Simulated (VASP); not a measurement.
# Si2N2O (Sinoite) (Cmc2_1) in VASP: a series of runs

One crystal, Si2N2O (Sinoite), is run at these levels: PBEsol; tasks: single point.

All numbers are computed with VASP 6.6.1; they aren't measurements. Logs are shortened: lines on timing, memory, paths and dates and some standing lists are left out, and cuts for length are marked.

### 1 The crystal as given

It takes space group Cmc2_1 (No. 36, orthorhombic). Conventional cell: a = 8.869 Å, b = 5.493 Å, c = 4.849 Å, α = 90.00°, β = 90.00°, γ = 90.00°. Si (site symmetry 1) is surrounded by 1 O at 1.65 Å and 3 N at 1.67 to 1.76 Å. O (site symmetry m) is surrounded by 2 Si at 1.65 Å. N (site symmetry 1) is surrounded by 3 Si at 1.67 to 1.76 Å.

### 2 Single point, PBEsol

The input, INCAR:

```
  PREC = Accurate
  ENCUT = 450
  EDIFF = 1E-7
  ISMEAR = 0
  SIGMA = 0.05
  LREAL = F
  LASPH = T
  NELM = 100
  ALGO = Normal
  ISIF = 2
  LWAVE = F
  LCHARG = F
  GGA = PS
  NBANDS = 35
  ADDGRID = F
```

The input, KPOINTS:

```
Automatic mesh
0
Gamma
  6 6 6
```

The input, POSCAR:

```
Si2N2O
1.0
    4.4345000000     -2.7465000000      0.0000000000
    4.4345000000      2.7465000000      0.0000000000
    0.0000000000      0.0000000000      4.8490000000
Si O N
4 2 4
Direct
    0.0278000000      0.3338000000      0.2310000000
    0.9722000000      0.6662000000      0.7310000000
    0.6662000000      0.9722000000      0.2310000000
    0.3338000000      0.0278000000      0.7310000000
    0.7875000000      0.2125000000      0.2700000000
    0.2125000000      0.7875000000      0.7700000000
    0.0913000000      0.3441000000      0.8760000000
    0.9087000000      0.6559000000      0.3760000000
    0.6559000000      0.9087000000      0.8760000000
    0.3441000000      0.0913000000      0.3760000000
```

Potentials or basis: VASP PAW PBE potentials, release 64 (Si, O, N).

Run with:

```bash
cat potpaw_PBE.64/Si/POTCAR potpaw_PBE.64/O/POTCAR potpaw_PBE.64/N/POTCAR > POTCAR
mpirun -np 1 vasp_std > vasp.out
```

OUTCAR:

```text
PREC = Accurate
   ENCUT = 450
   EDIFF = 1E-7
   ISMEAR = 0
   LREAL = F
   LASPH = T
   NELM = 100
   ISIF = 2
   GGA = PS

 Found     52 irreducible k-points:

 Following reciprocal coordinates:
            Coordinates               Weight
  0.000000  0.000000  0.000000      1.000000
  0.166667  0.000000  0.000000      4.000000
  0.333333 -0.000000  0.000000      4.000000
  0.500000  0.000000  0.000000      2.000000
  0.166667  0.166667  0.000000      2.000000
  0.333333  0.166667  0.000000      4.000000
   k-points           NKPTS =     52   k-points in BZ     NKDIM =     52   number of bands    NBANDS=     35
   number of dos      NEDOS =    301   number of ions     NIONS =     10
   total plane-waves  NPLWV =  46656
   dimension x,y,z NGX =    36 NGY =   36 NGZ =   36
   dimension x,y,z NGXF=    72 NGYF=   72 NGZF=   72
   ions per type =               4   2   4
   NGX,Y,Z   is equivalent  to a cutoff of  11.47, 11.47, 12.34 a.u.
   NGXF,Y,Z  is equivalent  to a cutoff of  22.95, 22.95, 24.68 a.u.
 SYSTEM =  unknown system
   PREC   = accura    normal or accurate (medium, high low for compatibility)
   ISTART =      0    job   : 0-new  1-cont  2-samecut
   ICHARG =      2    charge: 1-file 2-atom 10-const
   ISPIN  =      1    spin polarized calculation?
   LNONCOLLINEAR =      F non collinear calculations
   LSORBIT =      F    spin-orbit coupling
   LASPH  =      T    aspherical Exc in radial PAW
   ENCUT  =  450.0 eV  33.07 Ry    5.75 a.u.   9.02  9.02  8.39*2*pi/ulx,y,z
   NELM   =    100;   NELMIN=  2; NELMDL= -5     # of ELM steps
   EDIFF  = 0.1E-06   stopping-criterion for ELM
   LREAL  =      F    real-space projection
   EDIFFG = 0.1E-05   stopping-criterion for IOM
   NSW    =      0    number of steps for IOM
   IBRION =     -1    ionic relax: 0-MD 1-quasi-New 2-CG
   NFREE  =      0    steps in history (QN), initial steepest desc. (CG)
   ISIF   =      2    stress and relaxation
   ISYM   =      2    0-nonsym 1-usesym 2-fastsym
   POTIM  = 0.5000    time-step for ionic-motion
   TEBEG  =    0.0;   TEEND  =   0.0 temperature during run
   PSTRESS=    0.0 pullay stress
   NELECT =      48.0000    total number of electrons
   NUPDOWN=      -1.0000    fix difference up-down
   EMIN   =  10.00;   EMAX   =-10.00  energy-range for DOS
   EFERMI =   0.00;   METHOD = LEGACY
   ISMEAR =     0;   SIGMA  =   0.05  broadening in eV -4-tet -1-fermi 0-gaus
   EFERMI_NEDOS =   21; number of points for ismear=-14 and -15
   IALGO  =     38    algorithm
   IMIX   =      4    mixing-type and parameters
     AMIX     =   0.40;   BMIX     =  1.00
     AMIX_MAG =   1.60;   BMIX_MAG =  1.00
  volume/ion in A,a.u.               =      11.81        79.71
  Fermi-wavevector in a.u.,A,eV,Ry     =   1.212606  2.291493 20.006192  1.470414
  Thomas-Fermi vector in A             =   2.348085
   LORBIT       =      0    0 simple, 1 ext, 2 COOP (PROOUT), +10 PAW based schemes
   GGA     = PS    functional components
   LHFCALC =     F    Hartree Fock is set to
   AEXX    =    0.0000 exact exchange contribution
   IVDW    =     0    specifies the selected vdW correction
   LEPSILON=     F    determine dielectric tensor
   LRPA    =     F    only Hartree local field effects (RPA)
 non-spin polarized calculation
 Gauss-broadening in eV      SIGMA  =   0.05
  energy-cutoff  :      450.00
  volume of cell :      118.12
 maximum number of plane-waves:      2586
   NGX = 19   NGY = 19   NGZ = 17

 number of electron      48.0000001 magnetization

 Free energy of the ion-electron system (eV)
  ---------------------------------------------------
  ext. energy  EPLUGINS =         0.00000000
  ---------------------------------------------------
  free energy    TOTEN  =       -84.82229559 eV

  energy without entropy =      -84.82229559  energy(sigma->0) =      -84.82229559

 E-fermi :   4.2041     XC(G=0): -10.0100

 val. band max:        3.9649769873   @ k =   0.0000   0.0000   0.0000
 cond. band min:       9.0637129098   @ k =   0.0000   0.0000   0.0000
 fundamental gap:      5.0987359225
 Fermi energy:         4.2040944497

 k-point     1 :       0.0000    0.0000    0.0000
  band No.  band energies     occupation
      1     -15.0658      2.00000
      2     -14.4487      2.00000
      3     -12.2880      2.00000
      4     -10.5655      2.00000
      5     -10.5305      2.00000
      6     -10.4082      2.00000
[... 27 lines left out ...]
     34      13.3747      0.00000
     35      14.0332      0.00000

 k-point     2 :       0.1667    0.0000    0.0000
  band No.  band energies     occupation
      1     -15.0139      2.00000
      2     -14.4545      2.00000
      3     -12.2878      2.00000
      4     -11.1261      2.00000
      5     -10.3714      2.00000
      6     -10.1353      2.00000
[... 27 lines left out ...]
     34      13.4193      0.00000
     35      14.2311      0.00000

 k-point     3 :       0.3333   -0.0000    0.0000
  band No.  band energies     occupation
      1     -14.8910      2.00000
      2     -14.4782      2.00000
      3     -12.2654      2.00000
      4     -11.6490      2.00000
      5     -10.2633      2.00000
      6     -10.0209      2.00000
[... 27 lines left out ...]
     34      13.5429      0.00000
     35      13.9573      0.00000

 k-point     4 :       0.5000    0.0000    0.0000
  band No.  band energies     occupation
      1     -14.8119      2.00000
      2     -14.5047      2.00000
      3     -12.2183      2.00000
      4     -11.8957      2.00000
      5     -10.1213      2.00000
      6     -10.1114      2.00000
[... 27 lines left out ...]
     34      13.5211      0.00000
     35      13.8713      0.00000

 k-point     5 :       0.1667    0.1667    0.0000
  band No.  band energies     occupation
      1     -14.9845      2.00000
      2     -14.4536      2.00000
      3     -12.4882      2.00000
      4     -10.5487      2.00000
      5     -10.5431      2.00000
      6     -10.3813      2.00000
[... 27 lines left out ...]
     34      13.4889      0.00000
     35      13.8001      0.00000

 k-point     6 :       0.3333    0.1667    0.0000
  band No.  band energies     occupation
      1     -14.8746      2.00000
      2     -14.4680      2.00000
      3     -12.6239      2.00000
      4     -11.0298      2.00000
      5     -10.3924      2.00000
      6     -10.1398      2.00000
[... 27 lines left out ...]
     34      13.5680      0.00000
     35      13.8878      0.00000

 [... further k-points ...]

------------------------ aborting loop because EDIFF is reached ----------------------------------------

  FORCE on cell =-STRESS in cart. coord.  units (eV):
  Direction    XX          YY          ZZ          XY          YZ          ZX
  --------------------------------------------------------------------------------------
  -------------------------------------------------------------------------------------
  Total       -0.0974794      5.5946575      0.0710355      0.0000000      0.0000000      0.0000000
  in kB       -1.3222600     75.8887935      0.9635622      0.0000000      0.0000000      0.0000000
  external PRESSURE =      25.1766986 kB  Pullay stress =       0.0000000 kB

 VOLUME and BASIS-vectors are now :
 -----------------------------------------------------------------------------
  energy-cutoff  :      450.00
  volume of cell :      118.12
      direct lattice vectors                 reciprocal lattice vectors
     4.434500000 -2.746500000  0.000000000     0.112752283 -0.182049882  0.000000000
     4.434500000  2.746500000  0.000000000     0.112752283  0.182049882  0.000000000
     0.000000000  0.000000000  4.849000000     0.000000000  0.000000000  0.206228088

 POSITION                                       TOTAL-FORCE (eV/Angst)
 -----------------------------------------------------------------------------------
      1.60352      0.84043      1.12012        -1.688297     -0.758568     -1.257691
      7.26548     -0.84043      3.54462         1.688297      0.758568     -1.257691
      7.26548      0.84043      1.12012         1.688297     -0.758568     -1.257691
      1.60352     -0.84043      3.54462        -1.688297      0.758568     -1.257691
      4.43450     -1.57924      1.30923         0.000000     -0.109027      0.136992
      4.43450      1.57924      3.73373         0.000000      0.109027      0.136992
      1.93078      0.69432      4.24772        -0.538095     -0.749316      1.189195
      6.93822     -0.69432      1.82322         0.538095      0.749316      1.189195
      6.93822      0.69432      4.24772         0.538095     -0.749316      1.189195
      1.93078     -0.69432      1.82322        -0.538095      0.749316      1.189195
 -----------------------------------------------------------------------------------
    total drift:                               -0.000001     -0.000000     -0.000139

  FREE ENERGIE OF THE ION-ELECTRON SYSTEM (eV)
  ---------------------------------------------------
  free  energy   TOTEN  =       -84.8222955858 eV

  energy  without entropy=      -84.8222955858  energy(sigma->0) =      -84.82229559
```

It took 1.8 min on 1 thread of AMD EPYC 9R45 (Zen 5), shared host; peak memory 0.24 GiB.

These settings aren't checked as converged: the numbers below hold their error.

Results:

```yaml
Free_energy: -84.8223 eV
Largest_force: 2.238 eV/Å
Band_gap_on_the_k_mesh: 5.10 eV, direct
```

Caveat: the cutoff is under 1.25 times the usual one of these potentials, so pressure, stress and relaxed cells hold a basis-set (Pulay) error; the PAW data sets were made with another functional, which shifts forces and pressure a little.

### 3 Single point, PBEsol

Changes to INCAR since step 2:

```diff
@@ -1,3 +1,3 @@
-  PREC = Accurate
-  ENCUT = 450
+  PREC = Low
+  ENCUT = 550
   EDIFF = 1E-7
```

KPOINTS is that of step 2.

POSCAR is that of step 2.

Potentials or basis: VASP PAW PBE potentials, release 64 (Si, O, N).

Run with:

```bash
cat potpaw_PBE.64/Si/POTCAR potpaw_PBE.64/O/POTCAR potpaw_PBE.64/N/POTCAR > POTCAR
mpirun -np 1 vasp_std > vasp.out
```

Wall time 80 s (1 thread of AMD EPYC 9R45 (Zen 5), shared host); peak memory 0.22 GiB.

The run converged, but some of its settings lie outside the range that counts as converged, so its numbers aren't taken as properties of the crystal.

What came out:

- Free energy: -84.8167 eV
- Pressure: 3.5 GPa
- Largest force: 2.232 eV/Å
- Band gap on the k mesh: 5.10 eV, direct

Caveat: the PAW data sets were made with another functional, which shifts forces and pressure a little.

### 4 Single point, PBEsol

Changes to INCAR since step 3:

```diff
@@ -1,2 +1,2 @@
-  PREC = Low
+  PREC = Accurate
   ENCUT = 550
@@ -5,3 +5,3 @@
   SIGMA = 0.05
-  LREAL = F
+  LREAL = Auto
   LASPH = T
```

KPOINTS is that of step 3.

POSCAR is that of step 3.

Run with:

```bash
cat potpaw_PBE.64/Si/POTCAR potpaw_PBE.64/O/POTCAR potpaw_PBE.64/N/POTCAR > POTCAR
mpirun -np 1 vasp_std > vasp.out
```

It took 3.9 min on 1 thread of AMD EPYC 9R45 (Zen 5), shared host; peak memory 0.28 GiB.

These settings aren't checked as converged: the numbers below hold their error.

Results:

```
Free energy            : -84.8136 eV
Pressure               : 3.5 GPa
Largest force          : 2.235 eV/Å
Band gap on the k mesh : 5.10 eV, direct
```

Caveat: the PAW data sets were made with another functional, which shifts forces and pressure a little.

### 5 Single point, PBEsol

Changes to INCAR since step 4:

```diff
@@ -1,3 +1,3 @@
   PREC = Accurate
-  ENCUT = 550
+  ENCUT = 450
   EDIFF = 1E-7
@@ -5,3 +5,3 @@
   SIGMA = 0.05
-  LREAL = Auto
+  LREAL = F
   LASPH = T
```

The input, KPOINTS:

```
Automatic mesh
0
Gamma
  7 7 7
```

POSCAR is that of step 4.

Run with:

```bash
cat potpaw_PBE.64/Si/POTCAR potpaw_PBE.64/O/POTCAR potpaw_PBE.64/N/POTCAR > POTCAR
mpirun -np 1 vasp_std > vasp.out
```

It took 2.4 min on 1 thread of AMD EPYC 9R45 (Zen 5), shared host; peak memory 0.27 GiB.

These settings aren't checked as converged: the numbers below hold their error.

What came out:

```
Free energy            : -84.8225 eV
Largest force          : 2.238 eV/Å
Band gap on the k mesh : 5.10 eV, direct
```

Caveat: the cutoff is under 1.25 times the usual one of these potentials, so pressure, stress and relaxed cells hold a basis-set (Pulay) error; the PAW data sets were made with another functional, which shifts forces and pressure a little; an odd mesh through Γ misses points on the zone boundary, where band edges often lie.
